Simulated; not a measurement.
# ZrSe2 (P-3m1): settings compared, part 2 of 2

## 3. Phonons, PBEsol

Contents of input.yaml:

```yaml
crystal:
  lattice:
    - [3.798, 0.0, 0.0]
    - [-1.899, 3.2891644836, 0.0]
    - [0.0, 0.0, 6.192]
  atoms:
    - { symbol: Zr, position: [0.0, 0.0, 0.0] }
    - { symbol: Se, position: [0.6666666667, 0.3333333333, 0.75] }
    - { symbol: Se, position: [0.3333333333, 0.6666666667, 0.25] }
kpoints:
  mp_grid: { grid: [8, 8, 5] }
scf:
  occupations: { method: fermi_dirac, width: 0.05 }
hamiltonian:
  xc: pbesol
  pseudopotentials: { kind: all_electron, datasets: crystal }
output: {}
phonons:
  method: dfpt
```

Potentials or basis: all-electron PAW datasets made for the crystal.

Command:

```sh
dft run input.yaml --threads 2 --pin off --max-ram 6144MiB --backend cpu --events-out ev --progress --plain --runs-dir out
```

Standard output:

```text
Warning: RAYON_NUM_THREADS=2 ignored (pool sized by the plan → 2); use --threads N
hamiltonian.pseudopotentials.datasets: crystal makes datasets for this crystal and solves the spheres of its atoms anew in each pass: cutoff 360.0 eV, the density's 1440.0 eV; for an error of 0.50 meV an atom under PBE, 1.5 meV for the cell; an energy difference from a run of another recipe may be off by several times the error for the cell, under r2SCAN by more, where some 0.1 meV an atom stays at smaller errors; in a run that uses the all-electron wave functions in the spheres, carries its plane waves along with the cell (elastic.basis: deformed) or is on a recipe of such a run or, without exact exchange, of a hybrid, they include no finite-basis correction of the energy (for plane waves above the cutoff): energies differ from those of runs with it by up to 1.1 meV an atom at a dataset_error of 0.2 meV (4 under r2SCAN), and by more at a larger error or with an open f shell (one dataset_recipe, of a run without it, keeps both alike, but for a hybrid, which always has it); Se in spheres of 1.376 Å, 16 of its electrons in bands; Zr in spheres of 1.307 Å, 12 of its electrons in bands
Engine: dft, x86_64-unknown-linux-gnu
Pseudopotentials: kind: all_electron
Pseudopotential: Zr, paw, valence charge 12, recommended cutoff 360 eV (normal), crystal/all_electron/pbesol/scalar/gaussian/Zr, Koelling and Harmon's equation, gaussian nucleus
Pseudopotential: Se, paw, valence charge 16, recommended cutoff 360 eV (normal), crystal/all_electron/pbesol/scalar/gaussian/Se, Koelling and Harmon's equation, gaussian nucleus
[... 67 lines left out ...]
  k-point 92: bands = ["-39.8496", "-37.4400", "-37.4398", "-37.4397", "-37.4368", "-37.4332", "-37.4332", "-37.4320", "-37.4320", "-37.4318", "-37.4317", "-17.9801", "-17.9084", "-17.8946", "-2.6701", "-2.5491", "5.4731", "5.6721", "6.8105", "7.0513", "7.4050", "7.9681", "11.0369", "11.3753", "12.1463", "13.5918", "14.4766"]
--- Phonons (Γ-DFPT): 4 representative perturbations + reference, on 93 of 320 k-points (Σ response iterations 59) ---
  k mesh reduced under 2 symmetry operations, with k and −k counted as one. Each operation leaves every solved perturbation unchanged. A smaller set is not used because it would not reduce the number of displacements times k-points to solve
  ASR residual: 1.002e-4 → 0.000e0 eV/Å²; symmetrization residual: 2.796e-5 eV/Å²
  ASR residual per site (eV/Å²): 1.00e-4 5.48e-5 5.48e-5
  Γ frequencies (cm⁻¹): 0.00 0.00 0.00 104.74 104.74 144.97 144.97 183.87 236.74
  non-analytic LO–TO correction: not included (Born effective charges unavailable; polar crystals: no LO–TO splitting at Γ)
```

Wall time 11 min (2 threads of Intel Xeon at 2.50GHz (Skylake/Cascade Lake), shared host); peak memory 1.1 GiB.

Results:

```yaml
Free_energy: -230037.5580 eV
Band_gap_on_the_k_mesh: 0.36 eV, indirect (least direct gap 1.02 eV)
Highest_phonon_frequency_at_Γ_LO-TO_splitting_left_out: 237 cm⁻¹
```

Levels at points of the mesh, in eV from the valence-band top:
| k point | band 18 | band 19 | band 20 | band 21 | band 22 | band 23 | band 24 | band 25 | band 26 | band 27 |
| --- | --- | --- | --- | --- | --- | --- | --- | --- | --- | --- |
| (0.00, 0.00, 0.00) | -2.73 | -2.73 | -0.05 | -0.05 | 0.00 | 1.02 | 1.02 | 1.54 | 4.34 | 4.34 |
| (0.00, -0.50, 0.00) | -2.96 | -2.69 | -2.51 | -2.16 | -1.37 | 0.53 | 2.49 | 2.83 | 4.82 | 5.08 |
| (-0.50, 0.00, 0.00) | -2.96 | -2.69 | -2.51 | -2.16 | -1.37 | 0.53 | 2.49 | 2.83 | 4.82 | 5.08 |

Phonon frequencies in cm⁻¹ (negative: imaginary):
```tsv
q point	frequencies
(0.000, 0.000, 0.000)	0 0 0 105 105 145 145 184 237
```

Caveat: the program warned that the printed levels may be off, so bands, gaps and densities of states are rough; an odd mesh through Γ misses points on the zone boundary, where band edges often lie; this functional lacks dispersion, which binds the layers, so the pressure and a relaxed spacing across them are unreliable.

## 4. Elastic constants, PBE

input.yaml, as its differences from that of step 3:

```diff
@@ -10,3 +10,3 @@
 kpoints:
-  mp_grid: { grid: [8, 8, 5] }
+  mp_grid: { grid: [6, 6, 4] }
 scf:
@@ -14,6 +14,9 @@
 hamiltonian:
-  xc: pbesol
-  pseudopotentials: { kind: all_electron, datasets: crystal }
-output: {}
-phonons:
-  method: dfpt
+  xc: pbe
+  pseudopotentials: { kind: all_electron, lapw: { basis_error: 0.002 } }
+output:
+  forces: true
+  stress: true
+elastic:
+  mode: relaxed_ion
+  stencil: two_point
```

Potentials or basis: all-electron LAPW, scalar-relativistic.

Command:

```sh
dft run input.yaml --threads 2 --pin off --max-ram 6144MiB --backend cpu --events-out ev --progress --plain --runs-dir out
```

Run time: 9.8 min. Hardware: 2 threads of Intel Xeon at 2.50GHz (Skylake/Cascade Lake), shared host; peak memory 0.5 GiB.

It converged, with:

```
Free energy            : -230182.4794 eV
Pressure               : 0.8 GPa
Band gap on the k mesh : 0.30 eV, indirect (least direct gap 1.04 eV)
Voigt bulk modulus     : 35 GPa
```

Stress tensor (GPa, compression positive):
```
0.55 0.00 0.00
0.00 0.55 0.00
0.00 0.00 1.43
```

Levels at points of the mesh, in eV from the valence-band top:
| k point | band 37 | band 38 | band 39 | band 40 | band 41 | band 42 |
| --- | --- | --- | --- | --- | --- | --- |
| (0.00, 0.00, 0.00) | -0.05 | -0.05 | 0.00 | 1.04 | 1.04 | 1.47 |
| (0.00, 0.00, -0.50) | -2.13 | -0.23 | -0.23 | 1.01 | 1.01 | 1.87 |
| (0.00, -0.50, 0.00) | -2.46 | -2.19 | -1.36 | 0.49 | 2.49 | 2.85 |
| (0.00, -0.50, -0.50) | -2.55 | -1.02 | -0.99 | 0.30 | 2.49 | 2.83 |

Elastic tensor in Voigt notation (GPa, in the Cartesian axes of the cell as first typed):
```
106  22   7  -2   0   0
 22 106   7   2   0   0
  8   8  31   0   0   0
 -2   2   0   9   0   0
  0   0   0   0   9  -2
  0   0   0   0  -2  42
```

Caveat: this functional lacks dispersion, which binds the layers, so the pressure and a relaxed spacing across them are unreliable.

## 5. Summary

| task | level | potentials or basis | k mesh | cutoff (eV) | phonons | basis error allowed | gap on the mesh (eV) |
| --- | --- | --- | --- | --- | --- | --- | --- |
| phonons | PBE | all-electron LAPW, scalar-relativistic | 8 × 8 × 5 | 233 | - | 0.002 eV/atom | 0.41 |
| phonons | PBEsol | all-electron PAW datasets made for the crystal | 8 × 8 × 5 | 360 | method dfpt | - | 0.36 |
| elastic constants | PBE | all-electron LAPW, scalar-relativistic | 6 × 6 × 4 | 233 | - | 0.002 eV/atom | 0.30 |

Alike in all rows: no spin polarisation; cell as given; smearing fermi-dirac 0.05 eV.

Caveats: this functional lacks dispersion, which binds the layers, so the pressure and a relaxed spacing across them are unreliable; an odd mesh through Γ misses points on the zone boundary, where band edges often lie (some runs); the program warned that the printed levels may be off, so bands, gaps and densities of states are rough (some runs).

Compare energies only between runs with the same functional and basis.

## 6. Comparison with measurements

Step 2. The gap isn't set beside the deposited one, since this odd mesh misses points on the zone boundary.

Step 3. The gap isn't set beside the deposited one, since this odd mesh misses points on the zone boundary.

Step 4. A measured gap of ZrSe2 is 1.2 eV (indirect; quoted in “Stress-Tuned Optical Transitions in Layered 1T-MX2 (M= Hf, Zr, Sn; X= S, Se) Crystals”, 2022, arxiv:2210.12074); the calculated 0.30 eV misses it by -0.90 eV. Spin-orbit coupling on Se, Zr is left out. The value is that of PBE on a finite k mesh, which can miss the band edges, without temperature or zero-point motion. Semilocal functionals fall short of measured gaps as a rule.
